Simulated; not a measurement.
# Sr$_{2}$YReO$_{6}$ in the program, settings compared

The input file (plane waves):

```yaml
crystal:
  lattice:
    - [0.0, 4.164117, 4.164117]
    - [4.164117, 0.0, 4.164117]
    - [4.164117, 4.164117, 0.0]
  atoms:
    - { symbol: Re, position: [0.0, 0.0, 0.0] }
    - { symbol: O, position: [0.75, 0.25, 0.25] }
    - { symbol: O, position: [0.25, 0.75, 0.25] }
    - { symbol: O, position: [0.25, 0.75, 0.75] }
    - { symbol: O, position: [0.75, 0.25, 0.75] }
    - { symbol: O, position: [0.25, 0.25, 0.75] }
    - { symbol: O, position: [0.75, 0.75, 0.25] }
    - { symbol: "Y", position: [0.5, 0.5, 0.5] }
    - { symbol: Sr, position: [0.25, 0.25, 0.25] }
    - { symbol: Sr, position: [0.75, 0.75, 0.75] }
  symmetry: { tolerance: 0.0003 }
kpoints:
  mp_grid: { grid: [4, 4, 4], shift: [0, 0, 0] }
magnetization:
  spin_polarized: false
scf:
  occupations: { method: fermi_dirac }
hamiltonian:
  pseudopotentials: { kind: paw }
  xc: pbe
basis:
  ecutwfc: 420
output:
  forces: true
  stress: true
  eigenvalues: true
  write_density: true
  write_potential: true
  elf: true
  volumetric_format: npy
```

Run with:

```bash
dft run input.yaml --threads 1 --pin off --max-ram 2560MiB --backend cpu --events-out ev --progress --plain --runs-dir out
```

Origin of the cell: a database entry, scaled a little.

The smearing width isn't typed, so it takes its default of 0.1 eV.

Output of this run (shortened):

```
SCF iter   1: F=—  HF=-25219.279125 eV  Δρ=1.22e-3  dr2=3.19e-3  defer=14
SCF iter   2: F=—  HF=-25219.282264 eV  Δρ=7.60e-4  dr2=1.16e-3  defer=14
SCF iter   3: F=—  HF=-25219.282382 eV  Δρ=3.70e-4  dr2=1.37e-4  defer=14
SCF iter   4: F=—  HF=-25219.282351 eV  Δρ=7.82e-5  dr2=1.90e-5  defer=14
SCF iter   5: F=—  HF=-25219.282460 eV  Δρ=2.61e-5  dr2=2.65e-6  defer=14
SCF iter   6: F=—  HF=-25219.282460 eV  Δρ=1.46e-5  dr2=5.78e-7  defer=14
SCF iter   7: F=—  HF=-25219.282459 eV  Δρ=5.92e-6  dr2=1.11e-7  defer=14
SCF iter   8: F=-25219.282459 eV  HF=-25219.282459 eV  Δρ=3.00e-6  dr2=2.50e-8
SCF 1 converged in 8 iterations: F = -25219.282459 eV  dr2 = 2.50e-8
SCF converged after 8 iterations
Free energy (F): -25219.282459 eV
Harris-Foulkes:  -25219.282459 eV  (|F-HF|=2.11e-8)
Internal energy: -25219.093384 eV  (E = F + TS)
E sigma→0 (E₀):  -25219.187922 eV
Entropy (-TS):   -0.189075 eV (-18.908 meV/atom)
Fermi energy:    10.811120 eV
--- Per-component energies (eV) ---
  E_band       = -458.580099
  E_kinetic    = 2382.494683
  E_local      = -5139.840100  (includes V_loc(G=0)·N_el)
  E_nonlocal   = 789.672648
  E_hartree    = 1696.127255
  E_xc         = -1367.957571
  E_vxc        = -1393.774073  (∫ρ·V_xc dr)
  E_paw        = -17819.965784  (= ΣΔE_a)
  E_vpaw       = -489.410668  (= ΣTr[D̂ρ^β])
  E_aug_tail   = 0.014718  (compensation charges beyond the density's cutoff)
  E_ewald      = -5759.639233
  E_smearing   = -0.189075  (= −TS)
  Σ components = -25219.282459   (vs F -25219.282459, Δ=0.00e0)
--- Forces (eV/Å), atoms counted from 1 ---
  atom   1  Re    -0.000000    -0.000000     0.000000
  atom   2  O     -4.417587    -0.000000     0.000000
  atom   3  O      0.000000    -4.417587     0.000000
[… 2 lines left out …]
  atom   6  O      0.000000    -0.000000    -4.417587
  atom   7  O      0.000000    -0.000000     4.417587
  atom   8  Y      0.000000     0.000000    -0.000000
  atom   9  Sr     0.000000    -0.000000    -0.000000
  atom  10  Sr    -0.000000     0.000000     0.000000
  max |Σ_I F_I| component: 3.55e-15 eV/Å
--- Stress (GPa, compression-positive) ---
       -1.987327      -0.000000      -0.000000
       -0.000000      -1.987327      -0.000000
        0.000000      -0.000000      -1.987327
  P = ⅓ Tr σ = -1.9873 GPa (-19.873 kbar)
```

The same input was run again with these changes:

1. `hamiltonian.xc` pbe → lda; `scf.mixing.algorithm` default → msr1; `scf.mixing.beta` default → 0.9; `scf.mixing.ndim` default → 4
2. `kpoints.mp_grid.grid` [4, 4, 4] → [3, 3, 3]
3. `hamiltonian.hubbard` default → { sites: [{ species: Re, l: d, u_eff: 2.0 }], double_counting: fll }; `scf.mixing.algorithm` default → anderson; `scf.mixing.beta` default → 0.3
4. `basis.ecutwfc` 420 → "400 K"; `scf.max_iter` default → 100

```
 run            end  SCF iterations  P (GPa)  max force component (eV/Å)  moment (μB)  ΔE(σ→0) (meV/atom)
base      converged               8    -1.99                       4.418            –                   0
   1      converged              10   -11.22                       4.486            –                   –
   2      converged               8    -1.95                       4.415            –               -0.78
   3      converged              12    -1.89                       4.414            –                   –
   4  input refused               0        –                           –            –                   –
```

Energies are compared only where functional, datasets, charge and starting cell are the same.

Caveats of the base run: no moments, though an odd count or open d shells may carry them; no spin-orbit coupling, though heavy elements are present; the database entry stands far from equilibrium and may be faulty; the k mesh is coarse if the cell is a metal.

Time of the base run: 3.6 s of wall time on 1 CPU thread(s) of a shared host, from the program's own first density.
